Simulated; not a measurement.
Crystal: VO2.

```xyz
12
Lattice="6.0150 -1.8465 0.0000 6.0150 1.8465 0.0000 -1.7804 0.0000 6.1682" Properties=species:S:1:pos:R:3 pbc="T T T"
V    -0.0673    0.0000    4.3177
V    10.3170    0.0000    1.8505
V     1.8563    0.0000    1.6963
V     8.3934    0.0000    4.4719
O     2.0356    0.0000    3.8675
O     8.2141    0.0000    2.3007
O     0.0729    0.0000    2.4981
O    10.1767    0.0000    3.6701
O     1.6321    0.0000    0.0555
O     8.6176    0.0000    6.1127
O     3.8243    0.0000    1.6716
O     6.4254    0.0000    4.4966
```

Base run:

| Property | Result |
| --- | --- |
| Program | unnamed code |
| Functional | LDA |
| Potentials or basis | built-in PAW |
| Cutoff | 420 eV (not typed: the program's choice for these potentials) |
| k mesh | 8 × 8 × 5 |
| Occupations | fermi-dirac, width 0.05 eV |
| Spin | collinear spin, ferromagnetic start |
| Starting moments | [2.0, 2.0, 2.0, 2.0, 0.0, 0.0, 0.0, 0.0, 0.0, 0.0, 0.0, 0.0] μB |

Its results: band gap on the k mesh none (metal or under the smearing width); pressure -8.3 GPa; net moment 4.00 μB per cell; site moments V +0.90, +0.60; O -0.02, -0.05, -0.06, -0.03 μB; largest force 2.858 eV/Å.

Problem. The run is repeated on the same cell with these changes: functional from LDA to PBE; cutoff from 420 eV (not typed: the program's choice for these potentials) to 800 eV. What comes out?

Solution. Band gap on the k mesh none (metal or under the smearing width); pressure 4.1 GPa; net moment 4.00 μB per cell; site moments V +0.92, +0.62; O -0.02, -0.06, -0.07, -0.04 μB; largest force 3.121 eV/Å.

PBE binds less tightly than LDA, so the same cell stands under more pressure.

Caveats: semilocal functionals often make such compounds metallic where correlation or magnetic order opens a gap, which also shifts bond lengths; forces of over 1 eV/Å show positions far from the minimum, so gaps and moduli don't describe the material at rest; the PAW data sets come from PBE, with cores solved anew for the run's functional, which leaves a small shift of forces and pressure (some runs).

Wall times with 12 atoms in the input: LDA band structure, 3.1 min on 2 threads of Intel Xeon Platinum 8488C (Sapphire Rapids); PBE single point, 8.4 min on 2 threads of Intel Xeon at 2.5 GHz (Skylake/Cascade Lake). Launch command: `dft run input.yaml --threads 2 --pin off --max-ram 5120MiB --backend cpu --events-out ev --progress --plain --runs-dir out`. Each time covers all that its run computed. The hosts were shared, and the program was a development build.
